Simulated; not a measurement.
Two states of FeCO3

```xyz
20
Lattice="2.2646 1.3074 4.7155 -2.2646 1.3074 4.7155 0.0000 -5.2298 9.4311" Properties=species:S:1:pos:R:3 pbc="T T T"
Fe    0.0000    0.0000    0.0000
Fe    0.0000   -2.6149    4.7155
Fe    0.0000    0.0000    7.0733
Fe    0.0000   -2.6149   11.7889
C     0.0000    0.0000    3.5367
C     0.0000   -2.6149    8.2522
C     0.0000    0.0000   10.6100
C     0.0000   -2.6149   15.3255
O    -1.0068    1.3074    8.2522
O    -1.0068   -1.3074   12.9677
O    -0.6289   -1.5257    8.2522
O    -0.6289   -4.1405   12.9677
O     1.6357    0.2182    8.2522
O     1.6357   -2.3967   12.9677
O     1.0068   -1.3074    5.8944
O     1.0068   -3.9223   10.6100
O     0.6289    1.5257    5.8944
O     0.6289   -1.0892   10.6100
O    -1.6357   -0.2182    5.8944
O    -1.6357   -2.8331   10.6100
```

Method: PBE, with U_eff = 6.99 eV on Fe d (all-electron-ortho-atomic projectors); PAW, plane waves to 420 eV, 5×5×3 (shifted by 0, 0, 0.5 steps) mesh, gaussian occupations (width 0.0288 eV), atoms fixed.

State A: Fe1 up, Fe2 up, Fe3 down, Fe4 down (collinear spin). State B: Fe1 up, Fe2 down, Fe3 up, Fe4 down (collinear spin).

Question: Compare the two self-consistent states.

Answer: They are level within 1 meV an atom.

```tsv
state	free energy (meV/atom)	largest moment in a small sphere (μB)	net moment (μB/cell)	gap on mesh (eV)	pressure (GPa)	largest force (eV/Å)
A	0.0	3.41	0.00	4.25	40.1	1.09
B	1.0	3.42	0.00	4.12	40.2	1.10
```

Origin: a database entry at a rescaled volume. Caveats: an odd or shifted mesh can miss the band edges, so this level's true gap may be smaller; atoms or cell far from equilibrium; gaps of Fe, Co and Ni magnets come out low on these datasets.

Timing: of two timed runs behind this (inputs of 20 atoms), the shorter took 1.9 min of wall time and the longer 2 min, on 4 threads (processor not recorded). The program was a development build.
